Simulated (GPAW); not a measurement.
# ZnGeAs2 (I-42d) in GPAW: single point with PBEsol

Aim: the single point of ZnGeAs2 with PBEsol.

Everything below comes from runs of GPAW 26.7.0. Logs are shortened: lines on timing, memory, paths and dates and some standing lists are left out, and cuts for length are marked. The log counts tension as positive stress, the text compression.

**Experimental background.**

From a printed reference work, textbook, for a bulk crystal of ZnGeAs2 at 300 K: band gap 1.15 eV.

The results are compared with them further down.

## Step 1: The structure

Symmetry: I-42d, No. 122, tetragonal system. Conventional cell: a = 5.670 Å, b = 5.670 Å, c = 11.150 Å, α = 90.00°, β = 90.00°, γ = 90.00°. Around As (site symmetry 2) lie 2 Ge at 2.40 Å and 2 Zn at 2.49 Å. Ge (site symmetry -4) has 4 As at 2.40 Å as nearest neighbours. Around Zn (site symmetry -4) lie 4 As at 2.49 Å.

## Step 2: Single point, PBEsol

The input, run.py:

```python
from ase import Atoms
from ase.dft.bandgap import bandgap
from ase.io import write
from ase.units import GPa
from gpaw import GPAW, PW, setup_paths

setup_paths.insert(0, '.')

atoms = Atoms(['As', 'As', 'As', 'As', 'Ge', 'Ge', 'Zn', 'Zn'],
              cell=[[-2.835, 2.835, 5.575],
                    [2.835, -2.835, 5.575],
                    [2.835, 2.835, -5.575]],
              scaled_positions=[[0.139, 0.625, 0.014],
                                [0.875, 0.861, 0.486],
                                [0.611, 0.125, 0.986],
                                [0.375, 0.389, 0.514],
                                [0.25, 0.75, 0.5],
                                [0.5, 0.5, 0.0],
                                [0.75, 0.25, 0.5],
                                [0.0, 0.0, 0.0]],
              pbc=True)

calc = GPAW(mode=PW(450),
            xc='PBEsol',
            kpts={'size': (5, 5, 5), 'gamma': True},
            occupations={'name': 'fermi-dirac', 'width': 0.05},
            nbands=45,
            maxiter=120,
            txt='gpaw.txt')
atoms.calc = calc
energy = atoms.get_potential_energy()
forces = atoms.get_forces()
stress = atoms.get_stress()
calc.write('gs.gpw')
write('result.traj', atoms)
print(f'Energy: {energy:.6f} eV')
print('Forces (eV/A):')
print(forces.round(4))
print('Stress (GPa):', (stress / GPa).round(3))
print('Fermi level:', round(calc.get_fermi_level(), 4), 'eV')
print(f'Gap: {bandgap(calc)[0]:.4f} eV, direct: {bandgap(calc, direct=True)[0]:.4f} eV')
```

Potentials or basis: PAW data sets generated in the run's folder for this functional, pw.

Run with:

```bash
$ gpaw-setup -f PBEsol As Ge Zn
$ OMP_NUM_THREADS=1 python run.py
```

gpaw.txt:

```text
__  _  _
 | _ |_)|_||  |
 |__||  | ||/\| - 26.7.0

Input parameters:
  mode=PW(ecut=450.00000000000006),
  kpts=MonkhorstPack(size=(5, 5, 5), gamma=True),
  maxiter=120,
  nbands=45,
  occupations=Occupations(name='fermi-dirac', width=0.05),
  xc=XC(name='PBEsol')

Diagonalizing LCAO Hamiltonian
Converting LCAO to pw mode

            As

        Ge

          Zn
           As  Ge
             As

              As
        Zn

Atoms  # Å, Bohr magnetons
|   | symbol |        x |         y |         z |    initial magnetic moments |
|---|--------|----------|-----------|-----------|-----------------------------|
| 0 |     As | 1.417500 | -1.338120 |  4.181250 | ( 0.0000,  0.0000,  0.0000) |
| 1 |     As | 1.338120 |  1.417500 |  6.968750 | ( 0.0000,  0.0000,  0.0000) |
| 2 |     As | 1.417500 |  4.173120 | -1.393750 | ( 0.0000,  0.0000,  0.0000) |
| 3 |     As | 1.496880 |  1.417500 |  1.393750 | ( 0.0000,  0.0000,  0.0000) |
| 4 |     Ge | 2.835000 |  0.000000 |  2.787500 | ( 0.0000,  0.0000,  0.0000) |
| 5 |     Ge | 0.000000 |  0.000000 |  5.575000 | ( 0.0000,  0.0000,  0.0000) |
| 6 |     Zn | 0.000000 |  2.835000 |  2.787500 | ( 0.0000,  0.0000,  0.0000) |
| 7 |     Zn | 0.000000 |  0.000000 |  0.000000 | ( 0.0000,  0.0000,  0.0000) |

Unit cell  # Å
| periodic |         x |         y |         z |  lengths |     angles |
|----------|-----------|-----------|-----------|----------|------------|
|      yes | -2.835000 |  2.835000 |  5.575000 | 6.866955 | 131.232425 |
|      yes |  2.835000 | -2.835000 |  5.575000 | 6.866955 | 131.232425 |
|      yes |  2.835000 |  2.835000 | -5.575000 | 6.866955 |  71.444064 |

Number of symmetries: 4
Symmetry operations  # r_c * U_cc + t_c -> r_c
|   | kind |            matrix            |
|---|------|------------------------------|
| 0 |  E   |  1, 0, 0,  0, 1, 0,  0, 0, 1 |
| 1 |  C2  |  0, 1, 0,  1, 0, 0, -1,-1,-1 |
| 2 |  S4  |  0, 0, 1, -1,-1,-1,  0, 1, 0 |
| 3 |  S4  | -1,-1,-1,  0, 0, 1,  1, 0, 0 |

BZ-sampling:
  Number of BZ points: 125
  Number of IBZ points: 21

  Monkhorst-Pack size: [5, 5, 5]
  Monkhorst-Pack shift: [0, 0, 0]

K-points  # in reciprocal-cell coordinates
|     |                                coordinates |     weight |
|-----|--------------------------------------------|------------|
|   0 | (  0.00000000,   0.00000000,   0.00000000) | 0.00800000 |
|   1 | (  0.20000000,  -0.20000000,   0.00000000) | 0.03200000 |
|   2 | (  0.20000000,  -0.20000000,   0.20000000) | 0.03200000 |
|   3 | (  0.20000000,   0.00000000,   0.00000000) | 0.06400000 |
|   4 | (  0.20000000,   0.20000000,  -0.20000000) | 0.01600000 |
|   5 | (  0.40000000,  -0.40000000,  -0.20000000) | 0.03200000 |
|   6 | (  0.40000000,  -0.40000000,   0.00000000) | 0.03200000 |
|   7 | (  0.40000000,  -0.40000000,   0.20000000) | 0.03200000 |
|   8 | (  0.40000000,  -0.40000000,   0.40000000) | 0.03200000 |
|   9 | (  0.40000000,  -0.20000000,  -0.20000000) | 0.06400000 |
| ... |                                            |            |
|  20 | (  0.40000000,   0.40000000,   0.40000000) | 0.06400000 |

Plane wave coefficients: 3895
Cutoff: 450.00000000000006 eV

Spin-components: 1 (collinear spins)
Bands:           45
Projectors:      42
Spin-degeneracy: 2
Datatype:        complex128

Parallelization:
  kpt:    1
  domain: 1
  band:   1

Density:
  Valence electrons: 52.0
  Components: 1
  Grid points: [35 35 35]
  Charge: 0.0  # |e|

Potential:
  Grid points: [35 35 35]

species:
  As:
    name:    Arsenic
    Z:       33.0
    valence: 5
    core:    28
    charge:  0.0  # [|e|]
    compensation charges:
      type: gauss
      rc: 0.33  # [Å]
      lmax: 2
    cutoffs:
      filter: 1.87  # [Å]
      core: 2.96  # [Å]
    projectors
    | kind |    occ | energy [eV] | rcut [Å] |
    |------|--------|-------------|----------|
    |   4s |  2.000 |     -14.495 |    1.058 |
    |   4p |  3.000 |      -5.197 |    1.058 |
    |    s |        |      12.716 |    1.058 |
    |    p |        |      22.014 |    1.058 |
    |    d |        |       0.000 |    1.058 |

    Using partial waves for As as LCAO basis

  Ge:
    name:    Germanium
    Z:       32.0
    valence: 4
    core:    28
    charge:  0.0  # [|e|]
    compensation charges:
      type: gauss
      rc: 0.32  # [Å]
      lmax: 2
    cutoffs:
      filter: 1.77  # [Å]
      core: 3.42  # [Å]
    projectors
    | kind |    occ | energy [eV] | rcut [Å] |
    |------|--------|-------------|----------|
    |   4s |  2.000 |     -11.738 |    1.005 |
    |   4p |  2.000 |      -3.898 |    1.005 |
    |    s |        |      15.473 |    1.005 |
    |    p |        |      23.314 |    1.005 |
    |    d |        |       0.000 |    1.005 |

    Using partial waves for Ge as LCAO basis

  Zn:
    name:    Zinc
    Z:       30.0
    valence: 12
    core:    18
    charge:  0.0  # [|e|]
    compensation charges:
      type: gauss
      rc: 0.37  # [Å]
      lmax: 2
    cutoffs:
      filter: 2.14  # [Å]
      core: 2.28  # [Å]
    projectors
    | kind |    occ | energy [eV] | rcut [Å] |
    |------|--------|-------------|----------|
    |   4s |  2.000 |      -5.996 |    1.286 |
    |   4p |  0.000 |      -1.076 |    1.270 |
    |   3d | 10.000 |     -10.170 |    1.180 |
    |    s |        |      21.215 |    1.286 |
    |    p |        |      26.135 |    1.270 |
    |    d |        |      17.041 |    1.180 |

    Using partial waves for Zn as LCAO basis

Reference energy: -457594.783413  # eV

eigensolver:
  PPCG
  Converge bands: occupied
  niter=2

density mixing:
  MSR1-Mixer
  Pratt-step length: 0.05
  Maximum mixing coefficient: 0.75
  Old densities: 10
  SVD Regularization: 0.005
  Good broyden scale: 1.0
  Trust region scale: 1.0
  Backstep threshold: 4.0
  History deletion threshold: 6.0
  Fourier metric: weight=20.0, sigma=0.015

occupation numbers:
  Fermi-Dirac:
    width: 0.0500  # eV

poisson solver:
  ecut: 3600.0000000000005  # eV

xc functional:
  name: PBEsol with 2 nearest neighbor stencil

convergence criteria:
- Maximum [total energy] change in last 3 cyles: 0.0005 eV / valence electron
- Maximum integral of absolute [dens]ity change: 0.0001 electrons / valence electron
- Maximum integral of absolute [eigenst]ate change: 4e-08 eV^2 / valence electron
maximum number of iterations: 120

SCF iterations
|iter     | |      energy | eigst |  dens |
|---------|-|-------------|-------|-------|
|iter:   1| |  -34.990506 | +0.55 |       |
|iter:   2| |  -34.925976 | -1.80 | -1.12 |
|iter:   3| |  -34.479657 | -1.47 | -1.15 |
|iter:   4| |  -34.451258 | -1.61 | -1.76 |
|iter:   5| |  -34.437853 | -3.19 | -2.08 |
|iter:   6| |  -34.438612c| -4.37 | -2.42 |
|iter:   7| |  -34.438581c| -4.73 | -3.15 |
|iter:   8| |  -34.438594c| -5.64 | -3.48 |
|iter:   9| |  -34.438595c| -6.77 | -4.15c|
|iter:  10| |  -34.438595c| -7.61c| -4.64c|

Converged in 10 steps
Energy contributions relative to reference atoms: (reference = -457594.783413)

Energy contributions:
  Kinetic:          71.405739
  Coulomb:         -63.508613
  Zero:             -0.090068
  External:          0.000000
  Xc:              -42.245437
  Entropy:          -0.000430
  Spinorbit:         0.000000
  ----------------------------
  Free energy:     -34.438810
  Extrapolated:    -34.438595

dipole moment: (-15.249303, -14.101733, 7.500745)  # |e|*Ang

Fermi level: 5.155
Eigenvalues  # (at kpt = [0.000, 0.000, 0.000])
| band index |      eig [eV] | occ [0-2] |
|------------|---------------|-----------|
|          0 |        -8.389 |     2.000 |
|        ... |               |           |
|         18 |         0.776 |     2.000 |
|         19 |         1.049 |     2.000 |
|         20 |         1.431 |     2.000 |
|         21 |         2.590 |     2.000 |
|         22 |         2.590 |     2.000 |
|         23 |         4.923 |     1.981 |
[... 8 lines left out ...]
|         32 |         9.425 |     0.000 |
|         33 |         9.697 |     0.000 |
|        ... |               |           |
|         44 |        15.571 |     0.000 |

Gap: 0.295 eV
Transition (v -> c):
  (s=0, k=0, n=25, [0.00, 0.00, 0.00]) -> (s=0, k=0, n=26, [0.00, 0.00, 0.00])
No difference between direct/indirect transitions

Forces  # eV/Ang
|        x |        y |        z |
|----------|----------|----------|
| -0.00003 | -0.91438 | -0.00004 |  # As   0
|  0.91438 | -0.00003 |  0.00004 |  # As   1
|  0.00003 |  0.91438 | -0.00004 |  # As   2
| -0.91438 |  0.00003 |  0.00004 |  # As   3
|  0.00000 |  0.00000 |  0.00000 |  # Ge   4
|  0.00000 |  0.00000 |  0.00000 |  # Ge   5
|  0.00000 |  0.00000 |  0.00000 |  # Zn   6
|  0.00000 |  0.00000 |  0.00000 |  # Zn   7

Stress tensor  # eV/Ang^3
|         x |         y |         z |
|-----------|-----------|-----------|
| -0.004013 |  0.000000 |  0.000000 |
|  0.000000 | -0.004013 |  0.000000 |
|  0.000000 |  0.000000 | -0.002292 |

# Writing to gs.gpw (mode='')
```

Run time: 46 s. Hardware: 1 thread of AMD EPYC 9R45 (Zen 5), shared host; peak memory 0.28 GiB.

Results:

* Free energy: -34.4388 eV
* Pressure: 0.6 GPa
* Largest force: 0.914 eV/Å
* Band gap on the k mesh: 0.30 eV, direct

Forces on the atoms (eV/Å):
```
As   0.000 -0.914  0.000
As   0.914  0.000  0.000
As   0.000  0.914  0.000
As  -0.914  0.000  0.000
Ge   0.000  0.000  0.000
Ge   0.000  0.000  0.000
Zn   0.000  0.000  0.000
Zn   0.000  0.000  0.000
```

Caveat: the cutoff is short for stress and forces, so pressures can be off by a GPa or more.

## Step 3: Comparison with measurements

Step 2. Against the measured gap of ZnGeAs2, 1.15 eV (300 K; a printed reference work, textbook), the calculated 0.30 eV is off by -0.85 eV. Spin-orbit coupling on As, Ge is left out. The value is that of PBEsol, without temperature or zero-point motion. Semilocal functionals fall short of measured gaps as a rule.
